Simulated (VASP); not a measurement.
# CuI, relaxation of the atoms: which settings are enough?

CuI, P1 (no. 1), 8 atoms in the cell. PBE, relaxation of the atoms; PAW potentials I, Cu (PBE set). VASP 6.6.1.

Wanted: energy within 1 meV/atom; two shortest distances of each atom within 0.01 Å.

POSCAR:
```
CuI
1.0
    0.0000000000      4.0901961900      6.5514580400
    4.0901961900      0.0000000000      6.5514580400
    4.0901961900      4.0901961900      0.0000000000
I Cu
4 4
Direct
    0.6200450000      0.1239350000      0.8869910000
    0.1353300000      0.6098750000      0.3731230000
    0.8826280000      0.3756440000      0.1203330000
    0.3718720000      0.8883260000      0.6217280000
   -0.0049430000     -0.0027040000     -0.0046980000
    0.4864670000      0.5078910000      0.5073240000
   -0.0027640000      0.0003010000      0.4915260000
    0.5113660000      0.4967310000      0.0036720000
```

The series start from Force threshold EDIFFG (eV/Å): -0.02; Electronic threshold EDIFF (eV): 1e-6; Relaxation method: conjugate gradient, POTIM 0.5; Mixing and least electronic steps: default. Each series keeps the choices made before it, and each single choice may use up half of a tolerance.

## Force threshold EDIFFG (eV/Å)

| Force threshold EDIFFG (eV/Å) | Energy less reference (meV/atom) | Two shortest distances of each atom, largest deviation (Å) |
|---|---|---|
| -0.1 | 1.4 | 0.017 |
| -0.05 | 0.2 | 0.009 |
| -0.03 | 0.2 | 0.012 |
| -0.02 | 0.2 | 0.015 |
| -0.01 | 0.1 | 0.013 |
| -0.005 | 0.1 | 0.008 |
| -0.002 (reference) | 0.0 | 0.000 |

Chosen: -0.002; the next looser run is off by more than half of the tolerance, so convergence isn't shown beyond this value.

## Electronic threshold EDIFF (eV)

| Electronic threshold EDIFF (eV) | Energy less reference (meV/atom) | Two shortest distances of each atom, largest deviation (Å) | Time (s) |
|---|---|---|---|
| 0.001 | 0.1 | 0.013 | 216 |
| 0.0001 | 0.1 | 0.012 | 172 |
| 1e-5 | 0.1 | 0.007 | 116 |
| 1e-6 | 0.0 | 0.000 | 190 |
| 1e-7 (reference) | 0.0 | 0.000 | 205 |

Chosen: 1e-6, the loosest value from which every tighter one stays within half of the tolerance.

## Relaxation method

| Relaxation method | Energy less reference (meV/atom) | Two shortest distances of each atom, largest deviation (Å) |
|---|---|---|
| conjugate gradient, POTIM 0.5 | 0.0 | 0.000 |
| conjugate gradient, POTIM 0.2 | 0.0 | 0.001 |
| conjugate gradient, POTIM 1.0 | 0.0 | 0.001 |
| quasi-Newton, POTIM 0.5 | 0.2 | 0.015 |
| quasi-Newton, POTIM 0.3, 10 steps kept | 0.2 | 0.015 |
| quasi-Newton, POTIM 0.5, at least 5 electronic steps | no result | no result |
| damped dynamics, POTIM 0.2, SMASS 0.4 | no result | no result |
| damped dynamics, POTIM 0.4, SMASS 0.8 | 0.1 | 0.008 |
| velocity quench, POTIM 0.1 | 0.1 | 0.008 |

Chosen: conjugate gradient, POTIM 0.5.

## Mixing and least electronic steps

| Mixing and least electronic steps | Energy less reference (meV/atom) | Two shortest distances of each atom, largest deviation (Å) | Time (s) |
|---|---|---|---|
| default | 0.0 | 0.000 | 190 |
| MAXMIX 40 | 0.0 | 0.002 | 161 |
| NELMIN 4 | 0.0 | 0.001 | 187 |
| NELMIN 4, MAXMIX 40 | 0.0 | 0.001 | 175 |
| ALGO Fast | 0.1 | 0.009 | 159 |

Chosen: MAXMIX 40; it saves 29.3 s of 190.

## All choices together

| Input | Energy less reference (meV/atom) | Two shortest distances of each atom, largest deviation (Å) |
|---|---|---|
| program defaults (naive) | 0.2 | 0.013 |
| chosen settings | 0.0 | 0.002 |
| reference settings throughout | 0.0 | 0.000 |

The chosen settings stay within the tolerance of the reference run, but the reference itself isn't shown to be converged in: Force threshold EDIFFG (eV/Å).

## The input

INCAR:
```
SYSTEM = CuI
  ALGO = Normal
  EDIFF = 1E-6
  EDIFFG = -0.002
  ENCUT = 350
  IBRION = 2
  ISIF = 2
  ISMEAR = 0
  KPAR = 8
  LASPH = .True.
  LCHARG = .False.
  LREAL = .False.
  LWAVE = .False.
  MAXMIX = 40
  NELM = 100
  NSW = 150
  POTIM = 0.5
  PREC = Normal
  SIGMA = 0.05
```

KPOINTS:
```
k-points
0
Gamma
  3 3 3
```

Commands:
```
cat potpaw_PBE.64/I/POTCAR potpaw_PBE.64/Cu/POTCAR > POTCAR
mpirun -np 8 vasp_std > vasp.out
```

Limits: this is another structure than the stable one of the compound; the start was distorted on purpose (atoms moved at random), so the space group given is the start's and not the crystal's.

The chosen input took VASP 6.6.1 161 s on 8 cores (Intel Xeon Platinum 8559C (Emerald Rapids)), a shared host.

## An input that fails: ionic step far too long

VASP's message: internal error in: us.F  at line: 1398 internal ERROR SETYLM_AUG: -42 -40 44 44 -43 1 -41 If you are not a developer, you should not encounter this problem. Please submit a bug report.

Changes against the starting input:
```
- NELM = 100
- IBRION = 2
- NSW = 150
- POTIM = 0.5
+ NELM = 60
+ IBRION = 3
+ NSW = 30
+ POTIM = 5.0
+ SMASS = 0.4
```
